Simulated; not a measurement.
System: NdSiRu (parent space group No. 129, strained and rattled), 6 atoms in the cell.

```
Nd Si Ru
1.0
     4.19018    0.04760   -0.02217
     0.04760    4.17034    0.03165
    -0.03596    0.05133    6.84360
Nd Si Ru
2 2 2
Direct
  0.28398 0.39572 0.14361
  0.76356 0.88299 0.80003
  0.28357 0.37232 0.63163
  0.75600 0.88960 0.28871
  0.75600 0.36775 0.46273
  0.27464 0.88481 0.45563
```

Code and potentials: all-electron LAPW, inner shells by Dirac's equation. Settings: k-mesh 3×3×2 Γ-centred; Fermi–Dirac smearing of 0.15 eV; no spin polarisation; no spin–orbit coupling.

Plain PBE gives:

```yaml
Pressure: 2.45 GPa
```

```csv
atom,Fx (eV/Å),Fy (eV/Å),Fz (eV/Å)
Nd1,-0.485,-0.042,-0.225
Nd2,0.295,-0.192,-0.389
Si3,-1.124,0.436,1.036
Si4,0.939,-0.602,-0.865
Ru5,1.543,1.075,-0.036
Ru6,-1.167,-0.674,0.479
```

What changes under r²SCAN?

The pressure goes down by 1.16 GPa to 1.29 GPa; the forces move by 231 meV/Å (rms):

```
atom  Fx (eV/Å)  Fy (eV/Å)  Fz (eV/Å)
 Nd1     -0.525     -0.061     -0.084
 Nd2      0.318     -0.191     -0.581
 Si3     -1.120      0.425      0.698
 Si4      0.936     -0.584     -0.504
 Ru5      1.522      1.086      0.063
 Ru6     -1.131     -0.675      0.408
```

The k-mesh is coarse, so these values belong to this mesh and can lie far from the converged ones. The open f shell is treated without spin here, so this is a model state and not the ground state. With an open f shell the self-consistent state may not be the lowest one.
